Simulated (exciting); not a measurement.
# AlRh (Pm-3m) in exciting: notebook, part 2 of 2

exciting sodium. Earlier steps stand in the parts before.

### 3 Optical spectrum, BLYP

run_exciting.py

```python
import subprocess
import xml.etree.ElementTree as ET
from ase.io import read
from ase.units import Bohr

atoms = read("AlRh.cif")
import spglib
from ase import Atoms
cell, positions, numbers = spglib.find_primitive((atoms.cell[:], atoms.get_scaled_positions(), atoms.numbers), symprec=1e-5)
atoms = Atoms(numbers, cell=cell, scaled_positions=positions, pbc=True)
rmt = {'Rh': 2.3, 'Al': 2.0}  # bohr
tasks = """
<groundstate do="fromscratch" ngridk="9 9 9" rgkmax="6.8" gmaxvr="14" lmaxapw="10" lmaxmat="10" lmaxvr="8" stype="Fermi Dirac" swidth="0.00183747" nempty="32" ValenceRelativity="iora*" epsengy="1e-05" epspot="1e-05" maxscl="60" outputlevel="high" vkloff="0.5 0.5 0.5">
  <libxc exchange="XC_GGA_X_B88" correlation="XC_GGA_C_LYP"/>
</groundstate>
<properties>
  <momentummatrix/>
  <dielmat intraband="false" wmax="0.8" wgrid="200" swidth="0.007" tevout="true">
    <epscomp>1 1</epscomp>
    <epscomp>2 2</epscomp>
    <epscomp>3 3</epscomp>
  </dielmat>
</properties>
"""

root = ET.Element("input")
ET.SubElement(root, "title").text = "AlRh"
structure = ET.SubElement(root, "structure", speciespath="./", tshift="false")
crystal = ET.SubElement(structure, "crystal", scale="1.0")
for vector in atoms.cell / Bohr:
    ET.SubElement(crystal, "basevect").text = " ".join(f"{x:.12f}" for x in vector)
symbols = atoms.get_chemical_symbols()
for element in dict.fromkeys(symbols):
    species = ET.SubElement(structure, "species", speciesfile=element + ".xml", rmt=str(rmt[element]))
    for symbol, position in zip(symbols, atoms.get_scaled_positions(wrap=False)):
        if symbol == element:
            ET.SubElement(species, "atom", coord=" ".join(f"{x:.12f}" for x in position))
root.extend(ET.fromstring("<tasks>" + tasks + "</tasks>"))
ET.indent(root)
ET.ElementTree(root).write("input.xml")
subprocess.run(["exciting_smp"], check=True)
```

AlRh.cif

```cif
data_AlRh
_cell_length_a 2.97732247
_cell_length_b 2.97732247
_cell_length_c 2.97732247
_cell_angle_alpha 90.00000000
_cell_angle_beta 90.00000000
_cell_angle_gamma 90.00000000
_space_group_name_H-M_alt 'Pm-3m'
_space_group_name_Hall '-P 4 2 3'
_space_group_IT_number 221
loop_
_space_group_symop_operation_xyz
'x,y,z'
'-x,-y,-z'
'-y,x,z'
'y,-x,-z'
'-x,-y,z'
'x,y,-z'
'y,-x,z'
'-y,x,-z'
'x,-y,-z'
'-x,y,z'
'-y,-x,-z'
'y,x,z'
'-x,y,-z'
'x,-y,z'
'y,x,-z'
'-y,-x,z'
'z,x,y'
'-z,-x,-y'
'z,-y,x'
'-z,y,-x'
'z,-x,-y'
'-z,x,y'
'z,y,-x'
'-z,-y,x'
'-z,x,-y'
'z,-x,y'
'-z,-y,-x'
'z,y,x'
'-z,-x,y'
'z,x,-y'
'-z,y,x'
'z,-y,-x'
'y,z,x'
'-y,-z,-x'
'x,z,-y'
'-x,-z,y'
'-y,z,-x'
'y,-z,x'
'-x,z,y'
'x,-z,-y'
'-y,-z,x'
'y,z,-x'
'-x,-z,-y'
'x,z,y'
'y,-z,-x'
'-y,z,x'
'x,-z,y'
'-x,z,-y'
loop_
_atom_site_label
_atom_site_type_symbol
_atom_site_symmetry_multiplicity
_atom_site_Wyckoff_symbol
_atom_site_fract_x
_atom_site_fract_y
_atom_site_fract_z
_atom_site_occupancy
Rh1 Rh 1 b 0.5000000000 0.5000000000 0.5000000000 1
Al1 Al 1 a 0.0000000000 0.0000000000 0.0000000000 1
```

Potentials or basis: all-electron LAPW+lo, shipped species files, valence relativity iora*.

Started as:

```
$ OMP_NUM_THREADS=1 python run_exciting.py
```

Standard output:

```text
================================================================================
EXCITING SODIUM started
[... 10 lines left out ...]

 Lattice vectors (cartesian) :
      5.6263240566      0.0000000000      0.0000000000
      0.0000000000      5.6263240566      0.0000000000
      0.0000000000      0.0000000000      5.6263240566

 Reciprocal lattice vectors (cartesian) :
      1.1167478524      0.0000000000      0.0000000000
      0.0000000000      1.1167478524      0.0000000000
[... 646 lines left out ...]
++++++++++++++++++++++++++++++++++++++++++++++++++++++++++++++++++++++++++++++++
 Total energy                               :     -5028.79683549
 _______________________________________________________________
 Fermi energy                               :         0.42831457
 Kinetic energy                             :      5232.20505799
 Coulomb energy                             :    -10102.62466328
 Exchange energy                            :      -155.53696616
 Correlation energy                         :        -2.84026404
 Sum of eigenvalues                         :     -2981.69699229
 Effective potential energy                 :     -8213.90205028
 Coulomb potential energy                   :     -8008.17209216
 xc potential energy                        :      -205.72995812
 Hartree energy                             :      1569.68019467
 Electron-nuclear energy                    :    -11147.53248150
 Nuclear-nuclear energy                     :      -524.77237645
 Madelung energy                            :     -6098.53861720
 Core-electron kinetic energy               :         0.00000000

 DOS at Fermi energy (states/Ha/cell)       :        15.93974340

 Electron charges :
     core                                   :        32.00000000
     core leakage                           :         0.00135482
     valence                                :        26.00000000
     interstitial                           :         3.65874808
     charge in muffin-tin spheres :
                  atom     1    Rh          :        43.38259907
                  atom     2    Al          :        10.95865285
     total charge in muffin-tins            :        54.34125192
     total charge                           :        58.00000000

++++++++++++++++++++++++++++++++++++++++++++++++++++++++++++++++++++++++++++++++
[... 9 lines left out ...]
| EXCITING SODIUM stopped                                                      =
================================================================================
```

input.xml:

```text
<input>
  <title>AlRh</title>
  <structure speciespath="./" tshift="false">
    <crystal scale="1.0">
      <basevect>5.626324056600 0.000000000000 0.000000000000</basevect>
      <basevect>0.000000000000 5.626324056600 0.000000000000</basevect>
      <basevect>0.000000000000 0.000000000000 5.626324056600</basevect>
    </crystal>
    <species speciesfile="Rh.xml" rmt="2.3">
      <atom coord="0.500000000000 0.500000000000 0.500000000000" />
    </species>
    <species speciesfile="Al.xml" rmt="2.0">
      <atom coord="0.000000000000 0.000000000000 0.000000000000" />
    </species>
  </structure>
  <groundstate do="fromscratch" ngridk="9 9 9" rgkmax="6.8" gmaxvr="14" lmaxapw="10" lmaxmat="10" lmaxvr="8" stype="Fermi Dirac" swidth="0.00183747" nempty="32" ValenceRelativity="iora*" epsengy="1e-05" epspot="1e-05" maxscl="60" outputlevel="high" vkloff="0.5 0.5 0.5">
    <libxc exchange="XC_GGA_X_B88" correlation="XC_GGA_C_LYP" />
  </groundstate>
  <properties>
    <momentummatrix />
    <dielmat intraband="false" wmax="0.8" wgrid="200" swidth="0.007" tevout="true">
      <epscomp>1 1</epscomp>
      <epscomp>2 2</epscomp>
      <epscomp>3 3</epscomp>
    </dielmat>
  </properties>
</input>
```

stdout:

```text
Info(writepmat):
  Momentum matrix elements written to file PMAT.OUT

Info(dielmat):
  Optical conductivity tensor written to SIGMA_11.OUT
  Dielectric tensor written to EPSILON_11.OUT
  Electron energy loss spectrum written to LOSS_11.OUT
  Output energy is in eV

  Optical conductivity tensor written to SIGMA_22.OUT
  Dielectric tensor written to EPSILON_22.OUT
  Electron energy loss spectrum written to LOSS_22.OUT
  Output energy is in eV

  Optical conductivity tensor written to SIGMA_33.OUT
  Dielectric tensor written to EPSILON_33.OUT
  Electron energy loss spectrum written to LOSS_33.OUT
  Output energy is in eV
```

Wall time 39 s (1 thread of Intel Xeon Platinum 8375C at 2.90GHz (Ice Lake), shared host); peak memory 0.38 GiB.

What came out:

```yaml
All_electrons_inside_the_program's_atomic_spheres: Rh 43.38; Al 10.96 (radii Rh 2.3, Al 2.0 bohr)
```

Dielectric function (mean over the directions given):
```tsv
energy (eV)	real part	imaginary part
0.33	36.23	3.59
0.76	45.88	27.28
1.31	3.71	17.34
1.74	3.45	15.52
2.29	7.51	8.49
2.83	5.56	11.30
3.27	4.77	13.13
3.81	2.21	7.68
4.25	1.61	7.64
4.79	3.01	4.55
5.33	4.18	5.94
5.77	4.93	5.38
6.31	2.88	7.23
6.75	3.56	7.88
7.29	1.48	6.29
7.84	4.11	7.44
8.27	-0.16	8.31
8.82	-0.38	7.93
9.36	-0.49	6.51
9.80	-1.34	6.57
10.34	-2.55	4.93
10.78	-2.18	4.14
11.32	-1.62	4.34
11.86	-1.70	3.83
12.30	-2.21	2.78
12.84	-2.05	2.32
13.28	-1.64	2.04
13.82	-1.23	1.68
14.37	-0.73	1.55
14.80	-0.99	1.73
15.35	-0.87	1.54
15.89	-0.68	1.17
16.33	-0.52	1.18
16.87	-0.67	1.05
17.31	-0.40	0.93
17.85	-0.30	0.93
18.39	-0.08	0.74
18.83	-0.11	0.86
19.37	0.14	0.79
19.92	0.00	0.93
```

Caveat: the intraband (Drude) term of the metal is left out; spectra need much finer meshes, so this one isn't converged; independent-particle spectra lack excitons.
